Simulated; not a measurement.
**An input for InBiO₃**

```yaml
crystal:
  lattice:
    - [6.054819, 0.0, 0.0]
    - [0.0, 5.710462, 0.0]
    - [0.0, 0.0, 8.418455]
  atoms:
    - { symbol: In, position: [0.500582, 0.99951, 0.484803] }
    - { symbol: In, position: [0.499418, 0.00049, 0.984803] }
    - { symbol: In, position: [0.999418, 0.49951, 0.984803] }
    - { symbol: In, position: [0.000582, 0.50049, 0.484803] }
    - { symbol: Bi, position: [0.938831, 0.998322, 0.206973] }
    - { symbol: Bi, position: [0.438831, 0.501678, 0.206973] }
    - { symbol: Bi, position: [0.561169, 0.498322, 0.706973] }
    - { symbol: Bi, position: [0.061169, 0.001678, 0.706973] }
    - { symbol: O, position: [0.792935, 0.802218, 0.565081] }
    - { symbol: O, position: [0.449127, 0.116294, 0.742387] }
    - { symbol: O, position: [0.550873, 0.883706, 0.242387] }
    - { symbol: O, position: [0.161888, 0.159167, 0.471057] }
    - { symbol: O, position: [0.338112, 0.659167, 0.971057] }
    - { symbol: O, position: [0.661888, 0.340833, 0.471057] }
    - { symbol: O, position: [0.838112, 0.840833, 0.971057] }
    - { symbol: O, position: [0.050873, 0.616294, 0.242387] }
    - { symbol: O, position: [0.207065, 0.197782, 0.065081] }
    - { symbol: O, position: [0.292935, 0.697782, 0.565081] }
    - { symbol: O, position: [0.949127, 0.383706, 0.742387] }
    - { symbol: O, position: [0.707065, 0.302218, 0.065081] }
kpoints:
  mp_grid: { grid: [4, 4, 3] }
scf:
  max_iter: 100
hamiltonian:
  xc: pbe
  pseudopotentials: { kind: paw }
output:
  forces: true
  stress: true
  populations: true
  efg:
    quadrupole_moments_barn: { In: 0.772, Bi: -0.516, O: -0.02558 }
    contact_densities: true
```

```sh
dft run input.yaml --threads 1 --pin off --max-ram 2560MiB --backend cpu --events-out ev --progress --plain --runs-dir out
```

Problem. Does this calculation finish, and if not, why?

Solution. The input was rejected before any iteration. The input holds no occupation method. The program says:

```
Error: YAML parse error: `scf.occupations.method` is required: fixed only where the cell keeps a band gap throughout the run, explicit beside scf.occupations.values (under evaluate: without them), else a smearing such as fermi_dirac (scf.occupations.width is optional; its entry in the input reference gives the default)
```

Against a sound input the change was `scf.occupations`: {method: fermi_dirac, width: 0.02} → not typed; `scf.max_iter`: not typed → 100.

With the sound settings the run converges and gives V_zz (10²¹ V/m²) In 2.84 (η 0.39), Bi -18.00 (η 0.95), O9 -3.84 (η 0.73), O10 -4.17 (η 0.77), O12 -6.11 (η 0.25); a site carries the number of its first atom in the input. Spin–orbit coupling is left out, which by the program's warning shifts gradients at and beside heavy atoms such as Bi by some per cent, and by up to a factor of two.
